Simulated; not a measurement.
# KGdS$_{2}$: single run

The command:

```bash
dft run input.yaml --threads 1 --pin off --max-ram 2560MiB --backend cpu --events-out ev --progress --plain --runs-dir out
```

The input file (plane waves):

```yaml
crystal:
  lattice:
    - [0.0, 2.36366564, 14.67183351]
    - [4.09399999, 0.0, 0.0]
    - [0.0, -2.36366564, 7.33591675]
  atoms:
    - { symbol: K, position: [0.0, 0.0, 0.0] }
    - { symbol: K, position: [0.5, 0.5, 0.0] }
    - { symbol: Gd, position: [0.0, 0.5, 0.5], spin: 6.9 }
    - { symbol: Gd, position: [0.5, 0.0, 0.5], spin: -6.9 }
    - { symbol: S, position: [0.2416, 0.0, 0.2416] }
    - { symbol: S, position: [0.7416, 0.5, 0.2416] }
    - { symbol: S, position: [0.2584, 0.5, 0.7584] }
    - { symbol: S, position: [0.7584, 0.0, 0.7584] }
kpoints:
  mp_grid: { grid: [3, 5, 5], shift: [0, 0, 0] }
magnetization:
  spin_polarized: true
scf:
  occupations: { method: methfessel_paxton, width: 0.0405 }
  mixing: { preconditioner: ldos }
hamiltonian:
  pseudopotentials: { kind: paw }
  xc: pbe
basis:
  ecutwfc: 420
output:
  forces: true
  stress: true
  eigenvalues: true
```

Origin of the cell: a database entry, scaled a little.

Output (shortened):

```
basis.fft_grid_basis auto: the FFT boxes are laid along the combinations [[1, 0, -2], [0, 1, 0], [0, 0, 1]] of the cell's own vectors, 7.091, 4.094 and 7.707 Å long. The dense box has 48×30×54 points. […]
Pseudopotentials: kind: paw
Pseudopotential: K, paw, valence charge 9, recommended cutoff 420 eV (normal), K.paw
Pseudopotential: Gd, paw, valence charge 18, recommended cutoff 420 eV (normal), Gd.paw
Pseudopotential: S, paw, valence charge 6, recommended cutoff 420 eV (normal), S.paw
Functional definition: PBE
  exchange = pbe_x(kappa = kappa, mu = beta*pi^2/3)
  correlation = pbe_c(beta = beta)
Crystal: 8 atoms, lattice volume = 212.966 Å³
Basis set: ecut = 420 eV, 4145 PW (Γ), FFT grids on a1−2a3, a2, a3, exchange–correlation on 96×60×108 points (8 copies of the dense FFT grid, shifted against one another)
Bands: 56, of which v1, the nominal top of the filled ones, is band 39 counted from 1 (38 counted from 0)
Symmetry: 4 space group operations
[… 13 lines left out …]
Functional: x = pbe(κ = 0.804, μ = 0.219515), c = pbe(β = 0.066725)
SCF iter   1: F=—  HF=-25363.080684 eV  Δρ=1.88e-2  dr2=1.95e0  dr2_m=3.03e-1  M=0.000 μB ∫|m|=13.748 μB
SCF iter   2: F=—  HF=-25362.884640 eV  Δρ=1.40e-2  dr2=6.49e-1  dr2_m=2.43e-1  M=0.000 μB ∫|m|=13.841 μB
SCF iter   3: F=—  HF=-25363.085522 eV  Δρ=3.38e-3  dr2=7.87e-2  dr2_m=1.36e-2  M=0.000 μB ∫|m|=14.017 μB  defer=216
SCF iter   4: F=—  HF=-25363.093274 eV  Δρ=1.62e-3  dr2=8.25e-2  dr2_m=5.11e-4  M=0.000 μB ∫|m|=14.066 μB  defer=216
SCF iter   5: F=—  HF=-25363.075678 eV  Δρ=3.56e-4  dr2=1.92e-3  dr2_m=3.07e-5  M=0.000 μB ∫|m|=14.065 μB  defer=216
SCF iter   6: F=—  HF=-25363.075544 eV  Δρ=1.37e-4  dr2=9.73e-5  dr2_m=8.60e-6  M=0.000 μB ∫|m|=14.065 μB  defer=216
SCF iter   7: F=—  HF=-25363.075614 eV  Δρ=4.09e-5  dr2=2.89e-6  dr2_m=2.19e-6  M=0.000 μB ∫|m|=14.065 μB  defer=216
SCF iter   8: F=—  HF=-25363.075625 eV  Δρ=1.11e-5  dr2=2.12e-7  dr2_m=1.73e-7  M=0.000 μB ∫|m|=14.065 μB  defer=216
SCF iter   9: F=—  HF=-25363.075627 eV  S|Δr|=    0.00e0  Δρ=4.15e-6  dr2=1.65e-7  dr2_m=2.29e-8  M=0.000 μB ∫|m|=14.065 μB  defer=216
SCF iter  10: F=—  HF=-25363.075629 eV  S|Δr|=    0.00e0  Δρ=5.94e-6  dr2=9.27e-7  dr2_m=1.51e-8  M=0.000 μB ∫|m|=14.065 μB  defer=216  recentre
SCF iter  11: F=-25363.075629 eV  HF=-25363.075629 eV  S|Δr|=    0.00e0  Δρ=1.21e-6  dr2=1.01e-8  dr2_m=1.57e-9  M=0.000 μB ∫|m|=14.065 μB
SCF 1 converged in 11 iterations: F = -25363.075629 eV  dr2 = 1.01e-8
this state was not tested for a lower state beside it, because cold or Methfessel-Paxton smearing, or corrected tetrahedra, fill the levels in a way that the test cannot read (fill_not_monotonic; see scf.lower_state_search)
SCF converged after 11 iterations
Magnetization: 0.0000 μB (39.0000 up, 39.0000 down)
Absolute magnetization: 14.0652 μB (∫|ρ↑−ρ↓|, with the PAW one-centre terms)
Spin contamination: 7.0147 ħ² per cell (⟨S²⟩ above its minimum at these occupations)
Per-site moments (μB) at R_I (Å): [(0.000949, 1.282248), (-0.000949, 1.282248), (6.909017, 1.188866), (-6.909017, 1.188866), (-0.003386, 1.188866), (0.003386, 1.188866), (0.003386, 1.188866), (-0.003386, 1.188866)]
Free energy (F): -25363.075629 eV
Harris-Foulkes:  -25363.075629 eV  (|F-HF|=8.91e-9)
Internal energy: -25363.075629 eV  (E = F + TS)
E sigma→0 (E₀):  -25363.075629 eV
Fermi energy:    6.864049 eV
--- Per-component energies (eV) ---
  E_band       = -364.574180
  E_kinetic    = 1737.384590
  E_local      = -6908.939018  (includes V_loc(G=0)·N_el)
  E_nonlocal   = 719.137421
  E_hartree    = 2781.111363
  E_xc         = -1127.292637
  E_vxc        = -1187.753699  (∫ρ·V_xc dr)
  E_paw        = -16865.024749  (= ΣΔE_a)
  E_vpaw       = -286.633282  (= ΣTr[D̂ρ^β])
  E_aug_tail   = 0.000000  (compensation charges beyond the density's cutoff)
  E_ewald      = -5699.452604
  E_smearing   = 0.000000  (= −TS)
  Σ components = -25363.075629   (vs F -25363.075629, Δ=0.00e0)
--- Forces (eV/Å), atoms counted from 1 ---
  atom   1  K     -0.000000    -0.000000     0.000000
  atom   2  K      0.000000     0.000000     0.000000
  atom   3  Gd     0.000000     0.000000     0.000000
  atom   4  Gd    -0.000000     0.000000     0.000000
  atom   5  S     -0.000000     0.003719    -1.194365
  atom   6  S     -0.000000     0.003719    -1.194365
  atom   7  S      0.000000    -0.003719     1.194365
  atom   8  S      0.000000    -0.003719     1.194365
  max |Σ_I F_I| component: 4.34e-19 eV/Å
--- Stress (GPa, compression-positive) ---
       -1.152777      -0.000000      -0.000000
       -0.000000      -1.179782       0.016127
       -0.000000       0.016127      -2.527821
  P = ⅓ Tr σ = -1.6201 GPa (-16.201 kbar)
```

Caveats: f shells without a U or exact exchange are poorly placed; no spin-orbit coupling, though heavy elements are present; one start, so the magnetic state may not be the lowest.

The run took 9.2 s on 1 thread of AMD EPYC 9R45 96-Core Processor (Zen 5) (shared host), peak memory 0.8 GiB, from the program's own first density.
